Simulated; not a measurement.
# Co3N (P6_322): reference runs

How does Co3N come out in PBE? The cell is run as given and disturbed.

Program: an electronic-structure code. These are calculated values, not measurements. Logs are shortened: lines on timing, memory, paths and dates and some standing lists are left out, and cuts for length are marked.

## (1) Starting point

Symmetry: P6_322, No. 182, hexagonal system. Conventional cell: a = 4.542 Å, b = 4.542 Å, c = 4.276 Å, α = 90.00°, β = 90.00°, γ = 120.00°. Co (site symmetry 2) has 2 N at 1.87 Å as nearest neighbours. N (site symmetry 32) has 6 Co at 1.87 Å as nearest neighbours.

The cell comes from a database or a generator and needn't be the stable form of this composition.

## (2) Single point, PBE, collinear spin, ferromagnetic start

File input.yaml:

```yaml
crystal:
  lattice:
    - [4.5416723588, 0.0, 0.0]
    - [-2.2708361794, 3.9332036384, 0.0]
    - [0.0, 0.0, 4.2755360601]
  atoms:
    - { symbol: Co, position: [0.323654115, 0.0, 0.0], spin: 2.0 }
    - { symbol: Co, position: [0.676345885, 0.676345885, 0.0], spin: 2.0 }
    - { symbol: Co, position: [0.676345885, 0.0, 0.5], spin: 2.0 }
    - { symbol: Co, position: [0.0, 0.323654115, 0.0], spin: 2.0 }
    - { symbol: Co, position: [0.323654115, 0.323654115, 0.5], spin: 2.0 }
    - { symbol: Co, position: [0.0, 0.676345885, 0.5], spin: 2.0 }
    - { symbol: "N", position: [0.3333333333, 0.6666666667, 0.25] }
    - { symbol: "N", position: [0.6666666667, 0.3333333333, 0.75] }
hamiltonian:
  xc: pbe
  pseudopotentials: { kind: paw }
magnetization:
  spin_polarized: true
kpoints:
  mp_grid: { grid: [7, 7, 6] }
scf:
  occupations: { method: fermi_dirac, width: 0.05 }
output:
  forces: true
  stress: true
  eigenvalues: true
```

Potentials or basis: built-in PAW.

Launch:

```console
$ dft run input.yaml --threads 4 --pin off --max-ram 10240MiB --backend cpu --events-out ev --progress --plain --runs-dir out
```

What it wrote:

```text
Warning: RAYON_NUM_THREADS=4 ignored (pool sized by the plan → 4); use --threads N
Engine: dft, x86_64-unknown-linux-gnu
Pseudopotentials: kind: paw
Pseudopotential: Co, paw, valence charge 17, recommended cutoff 420 eV (normal), Co.paw
Pseudopotential: N, paw, valence charge 5, recommended cutoff 420 eV (normal), N.paw
Functional definition: PBE
  parameter kappa = 0.804
  parameter beta = 0.06672455060314922
  exchange = pbe_x(kappa = kappa, mu = beta*pi^2/3)
  correlation = pbe_c(beta = beta)
Crystal: 8 atoms, lattice volume = 76.375 Å³
Basis set: ecut = 420 eV, 1497 PW (Γ), exchange–correlation on 64×64×60 points (8 copies of the dense FFT grid, shifted against one another)
Bands: 75, of which v1, the nominal top of the filled ones, is band 56 counted from 1 (55 counted from 0)
Symmetry: 12 space group operations
Space group: P6322 (ITA 182), of the structure as read, at distance tolerance 4.2e-5 Å
Magnetic group: BNS 182.179 (UNI 1409), of the structure as read, at distance tolerance 4.2e-5 Å
k-points: 32 of 294 (time reversal used)
Non-local potential: Co, projectors of the file, l = 0: 3, l = 1: 2, l = 2: 3, l = 3: 1
Non-local potential: N, projectors of the file, l = 0: 2, l = 1: 2, l = 2: 1
PAW form: soft (Blöchl's): semilocal exchange-correlation on the pseudo side does not see the compensation charge
PAW one-centre angular grid: Co, 590 points (default); XC on 64 Gauss nodes
PAW one-centre angular grid: N, 110 points (default); XC on 64 Gauss nodes
Initial density: superposition of atomic densities (chi_scale 0.1, normalization cell, long waves kept (reshape's long-wave potential 0.02 eV rms))
Starting moments: Σ|m| = 12 μB on 6 of 8 sites
Initial wavefunctions: pseudopotential atomic-orbital guess
Functional: x = pbe(κ = 0.804, μ = 0.2195149727645171), c = pbe(β = 0.06672455060314922)
iter 1 solved again at ethr=9.94e-4 eV; its pass at ethr=3.10e-3 eV (dr2=1.11e0 eV) is discarded
SCF iter   1: F=—  HF=-31515.998023 eV  |F-HF|=—  |Δ(HF+E_count)|=         —  Δρ=7.98e-2 (↑7.98e-2 ↓6.44e-2)  dr2=1.11e0  dr2_m=3.21e0  M=7.455 μB ∫|m|=7.988 μB  β_m=0.30  ethr=9.94e-4  ⟨swp⟩=1.6  Hψ=21035  notcnv=0
Mixer restart at iter 1: flushing history
preconditioner: auto → Kerker (q_TF=auto, 2.908 Å⁻¹)  [metal: Δε(μ)=0.008 eV  Ē_g=9.476 eV  σ=0.050 eV  W_gap=0.04  n_scr=26 (ndim 8)  ℏωp=34.0 eV  f_vac=0.000  D(μ)=9.40/eV (n_scr^D=144)]
spin=Collinear: Kerker preconditioning applied to the charge; magnetization (m = ρ↑ − ρ↓) channel mixes plain (no charge-response kernel on spin).
SCF iter   2: F=—  HF=-31518.317456 eV  |F-HF|=—  |Δ(HF+E_count)|=    2.32e0  Δρ=6.46e-2 (↑5.35e-2 ↓6.46e-2)  dr2=7.35e-1  dr2_m=2.21e0  M=7.055 μB ∫|m|=7.624 μB  β_m=0.65  ethr=9.94e-4  ⟨swp⟩=2.0  Hψ=5710  notcnv=0
SCF iter   3: F=—  HF=-31524.048321 eV  |F-HF|=—  |Δ(HF+E_count)|=    5.73e0  Δρ=3.18e-2 (↑3.18e-2 ↓2.40e-2)  dr2=1.69e-1  dr2_m=5.00e-1  M=6.123 μB ∫|m|=6.731 μB  β_m=0.82  ethr=6.56e-4  ⟨swp⟩=3.0  Hψ=10659  notcnv=0
SCF iter   4: F=—  HF=-31524.346161 eV  |F-HF|=—  |Δ(HF+E_count)|=   2.98e-1  Δρ=1.58e-2 (↑9.72e-3 ↓1.58e-2)  dr2=3.12e-1  dr2_m=8.55e-3  M=5.547 μB ∫|m|=6.120 μB  β_m=0.76  ethr=1.51e-4  ⟨swp⟩=3.0  Hψ=9508  notcnv=0  defer=512
SCF iter   5: F=—  HF=-31524.213109 eV  |F-HF|=—  |Δ(HF+E_count)|=   1.33e-1  Δρ=6.83e-3 (↑6.83e-3 ↓6.62e-3)  dr2=6.20e-2  dr2_m=6.08e-4  M=5.508 μB ∫|m|=6.062 μB  β_m=0.81  ethr=1.51e-4  ⟨swp⟩=2.2  Hψ=8752  notcnv=0  defer=512
SCF iter   6: F=—  HF=-31524.250322 eV  |F-HF|=—  |Δ(HF+E_count)|=   3.72e-2  Δρ=5.88e-3 (↑3.60e-3 ↓5.88e-3)  dr2=3.83e-2  dr2_m=1.32e-3  M=5.576 μB ∫|m|=6.121 μB  β_m=0.91  ethr=5.53e-5  ⟨swp⟩=2.9  Hψ=7567  notcnv=0  defer=516
SCF iter   7: F=—  HF=-31524.251164 eV  |F-HF|=—  |Δ(HF+E_count)|=   8.42e-4  Δρ=6.04e-4 (↑4.59e-4 ↓6.04e-4)  dr2=3.24e-4  dr2_m=1.59e-4  M=5.605 μB ∫|m|=6.153 μB  β_m=0.94  ethr=3.42e-5  ⟨swp⟩=2.0  Hψ=7038  notcnv=0  defer=516
SCF iter   8: F=—  HF=-31524.251107 eV  |F-HF|=—  |Δ(HF+E_count)|=   5.69e-5  Δρ=1.58e-4 (↑9.80e-5 ↓1.58e-4)  dr2=4.59e-5  dr2_m=4.03e-6  M=5.601 μB ∫|m|=6.146 μB  β_m=0.97  ethr=2.90e-7  ⟨swp⟩=2.1  Hψ=7649  notcnv=0  defer=516
SCF iter   9: F=—  HF=-31524.251101 eV  |F-HF|=—  |Δ(HF+E_count)|=   6.15e-6  Δρ=1.60e-4 (↑3.98e-5 ↓1.60e-4)  dr2=1.55e-5  dr2_m=4.37e-6  M=5.602 μB ∫|m|=6.147 μB  β_m=0.99  ethr=4.10e-8  ⟨swp⟩=1.4  Hψ=5263  notcnv=0  defer=516
SCF iter  10: F=—  HF=-31524.251098 eV  |F-HF|=—  |Δ(HF+E_count)|=   2.61e-6  Δρ=3.19e-5 (↑1.90e-5 ↓3.19e-5)  dr2=1.57e-6  dr2_m=4.20e-8  M=5.603 μB ∫|m|=6.148 μB  β_m=0.99  ethr=1.38e-8  ⟨swp⟩=2.0  Hψ=6360  notcnv=0  defer=516
SCF iter  11: F=—  HF=-31524.251098 eV  |F-HF|=—  |Δ(HF+E_count)|=   1.27e-7  Δρ=1.61e-5 (↑8.76e-6 ↓1.61e-5)  dr2=2.99e-7  dr2_m=1.14e-8  M=5.603 μB ∫|m|=6.148 μB  β_m=0.94  ethr=1.40e-9  ⟨swp⟩=1.1  Hψ=4877  notcnv=0  defer=516
SCF iter  12: F=-31524.251098 eV  HF=-31524.251098 eV  |F-HF|=6.58e-10  |Δ(HF+E_count)|=   6.38e-8  Δρ=8.75e-7 (↑4.62e-7 ↓8.75e-7)  dr2=7.23e-10  dr2_m=5.45e-11  M=5.603 μB ∫|m|=6.148 μB  ethr=8.93e-11  ⟨swp⟩=7.7  Hψ=19459  notcnv=0
SCF 1 converged in 12 iterations: F = -31524.251098 eV  dr2 = 7.23e-10
SCF converged after 12 iterations
Magnetization: 5.6028 μB (58.8014 up, 53.1986 down)
Absolute magnetization: 6.1486 μB (∫|ρ↑−ρ↓|, with the PAW one-centre terms)
Spin contamination: 0.0506 ħ² per cell (⟨S²⟩ above its minimum at these occupations)
Per-site moments (μB) at R_I (Å): [(0.9211573151811754, 0.7720322066467835), (0.9211573151811754, 0.7720322066467837), (0.9211573151811753, 0.7720322066467836), (0.9211573151811758, 0.7720322066467835), (0.9211573151811753, 0.7720322066467837), (0.921157315181175, 0.7720322066467836), (-0.0296052445067144, 0.7720322066467835), (-0.029605244506714506, 0.7720322066467835)]
Free energy (F): -31524.251098 eV
Harris-Foulkes:  -31524.251098 eV  (|F-HF|=6.58e-10)
Internal energy: -31524.172964 eV  (E = F + TS)
E sigma→0 (E₀):  -31524.212031 eV
Entropy (-TS):   -0.078134 eV (-9.767 meV/atom)
Fermi energy:    18.181721 eV
--- Per-component energies (eV) ---
  E_band       = -1461.001306
  E_kinetic    = 2982.462434
  E_local      = -17907.931399  (includes V_loc(G=0)·N_el)
  E_nonlocal   = 2835.313639
  E_hartree    = 7495.536508
  E_xc         = -1072.223787
  E_vxc        = -1381.734988  (∫ρ·V_xc dr)
  E_paw        = -9351.889680  (= ΣΔE_a)
  E_vpaw       = -2980.181376  (= ΣTr[D̂ρ^β])
  E_aug_tail   = 0.000697  (compensation charges beyond the density's cutoff)
  E_ewald      = -16505.441376
  E_smearing   = -0.078134  (= −TS)
  E_closure    = 0.000000  (closes the sum)
  Σ components = -31524.251098   (vs F -31524.251098, Δ=0.00e0)
--- Forces (eV/Å), atoms counted from 1 ---
  atom   1  Co     0.13344381    -0.00000000    -0.00000000
  atom   2  Co    -0.06672190    -0.11556573    -0.00000000
  atom   3  Co    -0.13344381     0.00000000    -0.00000000
  atom   4  Co    -0.06672190     0.11556573    -0.00000000
  atom   5  Co     0.06672190     0.11556573    -0.00000000
  atom   6  Co     0.06672190    -0.11556573    -0.00000000
  atom   7  N      0.00000000    -0.00000000    -0.00000000
  atom   8  N      0.00000000     0.00000000    -0.00000000
  max |Σ_I F_I| component: 5.07e-16 eV/Å
--- Stress (GPa, compression-positive) ---
        1.223554       0.000000      -0.000000
        0.000000       1.223554       0.000000
       -0.000000       0.000000       3.003703
  P = ⅓ Tr σ = 1.8169 GPa (18.169 kbar)
--- Band table (eV; the first three rows and the last of 64) ---
  k-point 0 ↑: bands = ["-77.5610", "-77.5315", "-77.5256", "-77.5256", "-77.5224", "-77.5224", "-41.1116", "-41.0167", "-41.0167", "-41.0020", "-41.0020", "-40.9751", "-40.8780", "-40.8202", "-40.7824", "-40.7824", "-40.7712", "-40.7712", "-40.7492", "-40.6641", "-40.6641", "-40.6409", "-40.6409", "-40.6194", "0.3959", "1.6784", "10.0460", "10.8198", "10.8198", "11.0607", "11.0607", "11.7297", "12.1205", "14.3666", "14.4697", "14.4697", "14.7536", "14.9798", "14.9798", "15.3109", "15.5823", "15.7651", "15.7651", "15.7867", "15.8264", "15.8264", "16.2476", "16.2476", "16.4136", "16.4136", "16.9380", "17.0207", "17.0207", "17.1946", "17.2835", "17.2835", "18.0671", "18.0671", "18.7390", "19.0887", "19.2145", "19.2145", "19.6734", "19.8889", "24.0389", "24.1664", "24.1664", "25.5183", "26.2865", "26.2865", "28.8994", "29.5244", "29.5244", "30.1203", "30.1203"]
  k-point 1 ↑: bands = ["-77.5590", "-77.5335", "-77.5256", "-77.5252", "-77.5228", "-77.5224", "-41.1017", "-41.0425", "-41.0301", "-40.9895", "-40.9834", "-40.9763", "-40.8741", "-40.8242", "-40.7944", "-40.7862", "-40.7722", "-40.7607", "-40.7413", "-40.6732", "-40.6520", "-40.6480", "-40.6293", "-40.6291", "0.4856", "1.5989", "10.0534", "10.5338", "10.7285", "11.1420", "11.2290", "11.3690", "12.6857", "14.4212", "14.4510", "14.6742", "14.8210", "15.0044", "15.0056", "15.2764", "15.5308", "15.5979", "15.6378", "15.6613", "15.6825", "15.9137", "16.3847", "16.3936", "16.3946", "16.6519", "16.8466", "16.9578", "16.9947", "17.0558", "17.2555", "17.2884", "17.8721", "18.2431", "18.7128", "18.7715", "18.9467", "19.6095", "19.6245", "20.4033", "23.2682", "24.3875", "24.6298", "25.1369", "25.3045", "26.4059", "28.7133", "28.8712", "29.6399", "30.3978", "31.5880"]
  k-point 2 ↑: bands = ["-77.5536", "-77.5388", "-77.5252", "-77.5245", "-77.5236", "-77.5229", "-41.0752", "-41.0598", "-41.0528", "-41.0069", "-40.9679", "-40.9600", "-40.8636", "-40.8348", "-40.8044", "-40.8002", "-40.7644", "-40.7570", "-40.7193", "-40.6737", "-40.6612", "-40.6546", "-40.6315", "-40.6213", "0.7292", "1.3751", "10.1162", "10.3590", "10.4664", "10.6909", "11.4107", "11.5513", "13.4269", "14.4730", "14.6147", "14.9736", "14.9834", "14.9903", "15.0857", "15.2262", "15.3163", "15.4020", "15.4679", "15.5386", "15.5548", "15.7886", "16.5359", "16.5627", "16.6253", "16.6327", "16.6802", "16.9017", "16.9425", "17.0384", "17.1509", "17.2581", "17.6053", "18.1244", "18.6653", "18.7542", "19.1817", "19.6817", "19.7989", "20.6264", "22.5363", "23.7867", "24.7347", "25.2392", "25.5609", "25.6121", "28.4148", "28.5423", "29.7619", "30.7510", "31.2624"]
  k-point 31 ↓: bands = ["-76.3663", "-76.3663", "-76.3613", "-76.3613", "-76.3598", "-76.3598", "-40.1202", "-40.1202", "-40.0311", "-40.0311", "-40.0170", "-40.0170", "-39.6378", "-39.6378", "-39.5683", "-39.5683", "-39.5530", "-39.5530", "-39.4627", "-39.4627", "-39.4073", "-39.4073", "-39.3912", "-39.3912", "1.1370", "1.1370", "10.2397", "10.2397", "10.7505", "10.7505", "11.5530", "11.5530", "14.7242", "14.7242", "14.8442", "14.8442", "15.5349", "15.5349", "15.6266", "15.6266", "15.9229", "15.9229", "16.9095", "16.9095", "17.1702", "17.1702", "17.2871", "17.2871", "17.7132", "17.7132", "17.8229", "17.8229", "18.0049", "18.0049", "18.3633", "18.3633", "18.5336", "18.5336", "18.6792", "18.6792", "20.3359", "20.3359", "21.5456", "21.5456", "22.8375", "22.8375", "24.6071", "24.6071", "28.6181", "28.6181", "29.4549", "29.4549", "30.9091", "30.9091", "33.3783"]
```

Wall time 15 s (4 threads of Intel Xeon Platinum 8375C at 2.90GHz (Ice Lake), shared host); peak memory 0.65 GiB.

What came out:

```
Free energy            : -31524.2511 eV
Pressure               : 1.8 GPa
Largest force          : 0.133 eV/Å
Band gap on the k mesh : none (metal or under the smearing width)
Net moment             : 5.60 μB per cell
Absolute moment        : 6.15 μB per cell
Site moments           : Co +0.92; N -0.03 μB
```

Forces on the atoms (eV/Å):
```
Co   0.133  0.000  0.000
Co  -0.067 -0.116  0.000
Co  -0.133  0.000  0.000
Co  -0.067  0.116  0.000
Co   0.067  0.116  0.000
Co   0.067 -0.116  0.000
N    0.000  0.000  0.000
N    0.000  0.000  0.000
```

Caveat: the pressure holds a Pulay correction of +0.4 GPa for the finite cutoff. With open d or f shells a metallic result of PBE can be an artefact of self-interaction; +U or a hybrid may open a gap.

(Continued in part 2 of 2.)
